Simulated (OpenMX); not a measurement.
A run of OpenMX 3.8.5 is set up as follows.

Contents of MoPt.dat:

```
System.CurrrentDirectory             ./
System.Name                          MoPt
DATA.PATH                            ./DFT_DATA13
level.of.stdout                      1
level.of.fileout                     1
Species.Number                       2
<Definition.of.Atomic.Species
  Pt  Pt7.0-s3p2d2f1         Pt_PBE13
  Mo  Mo7.0-s3p2d2           Mo_PBE13
Definition.of.Atomic.Species>

Atoms.Number                         2
Atoms.SpeciesAndCoordinates.Unit     FRAC
<Atoms.SpeciesAndCoordinates
    1  Pt    0.3333333333    0.6666666667    0.5000000000   8.000  8.000
    2  Mo    0.6666666667    0.3333333333    0.0000000000   7.000  7.000
Atoms.SpeciesAndCoordinates>

Atoms.UnitVectors.Unit               Ang
<Atoms.UnitVectors
     2.8214747274    0.0000000000    0.0000000000
    -1.4107373637    2.4434687900    0.0000000000
     0.0000000000    0.0000000000    4.5270880000
Atoms.UnitVectors>

scf.XcType                           GGA-PBE
scf.SpinPolarization                 off
scf.ElectronicTemperature            580.226
scf.energycutoff                     400.0
scf.maxIter                          100
scf.EigenvalueSolver                 band
scf.Kgrid                            9 9 5
scf.Mixing.Type                      rmm-diisk
scf.Init.Mixing.Weight               0.05
scf.Min.Mixing.Weight                0.001
scf.Max.Mixing.Weight                0.3
scf.Mixing.History                   25
scf.Mixing.StartPulay                8
scf.criterion                        1.0e-8
scf.stress.tensor                    on
MD.Type                              nomd
Band.dispersion                      on
Band.Nkpath                          9
<Band.kpath
    8   0.000000  0.000000  0.000000    0.500000  0.000000  0.000000  G M
    5   0.500000  0.000000  0.000000    0.333333  0.333333  0.000000  M K
   10   0.333333  0.333333  0.000000    0.000000  0.000000  0.000000  K G
    5   0.000000  0.000000  0.000000    0.000000  0.000000  0.500000  G A
    8   0.000000  0.000000  0.500000    0.500000  0.000000  0.500000  A L
    5   0.500000  0.000000  0.500000    0.333333  0.333333  0.500000  L H
   10   0.333333  0.333333  0.500000    0.000000  0.000000  0.500000  H A
    5   0.500000  0.000000  0.500000    0.500000  0.000000  0.000000  L M
    5   0.333333  0.333333  0.000000    0.333333  0.333333  0.500000  K H
Band.kpath>
```

Potentials or basis: OpenMX 2013 PBE set, Pt7.0-s3p2d2f1, Mo7.0-s3p2d2, grid cutoff 400 Ry.

Launch:

```sh
$ openmx MoPt.dat -nt 1 > MoPt.std
```

(1) Estimate the band gap along the path.

(2) Estimate the Mulliken charges.

(3) Predict the pressure.

(4) Predict the largest force.

## Answers

(1) none (metal or under the smearing width).

(2) Pt -0.12; Mo +0.12 e.

(3) 1.4 GPa.

(4) 0.015 eV/Å.

Caveat: spin-orbit coupling is left out, which moves the levels of the heavy elements; the basis of atomic orbitals isn't converged, which shifts pressures, moduli and gaps.

The PBE band structure behind this (2 atoms in its input) took 1.8 min of wall time on one thread of Arm Neoverse V2. The host was shared, so the time is rough.
